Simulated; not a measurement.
# TiRh (P4/mmm): equation of state

How stiff is TiRh in PBEsol, and what volume does it want? The cell is scaled to several volumes.

All numbers are computed with an electronic-structure code; they aren't measurements. Logs are shortened: lines on timing, memory, paths and dates and some standing lists are left out, and cuts for length are marked.

## (1) The crystal as given

The structure is tetragonal, space group P4/mmm (No. 123). The conventional cell has a = 2.988 Å, b = 2.988 Å, c = 3.350 Å, α = 90.00°, β = 90.00°, γ = 90.00°. Rh (site symmetry 4/mmm) has 8 Ti at 2.70 Å and 4 Rh at 2.99 Å as nearest neighbours. Around Ti (site symmetry 4/mmm) lie 8 Rh at 2.70 Å and 4 Ti at 2.99 Å.

## (2) Equation of state, PBEsol

Potentials or basis: all-electron LAPW, scalar-relativistic.

This step only gathers the single runs of the series.

Results:

```
Equilibrium volume                        : 14.44 Å³/atom
Bulk modulus at fixed shape and positions : 209 GPa
Pressure derivative of the bulk modulus   : 4.4
```

Energy against volume, from the lowest point:
```tsv
volume (Å³/atom)	energy (meV/atom)
14.057	6.77
14.356	0.00
14.656	1.60
14.955	10.69
15.254	26.47
15.553	48.23
15.852	75.33
```

Caveat: the cell was scaled at fixed shape and fractional positions, which overstates the stiffness of a crystal with free parameters, most of all of layers and chains.

Run time: the PBEsol equation of state behind this (2 atoms in its input) took 2.7 min of wall time on one thread of Arm Neoverse V2. The host was shared, and the program was a development build.
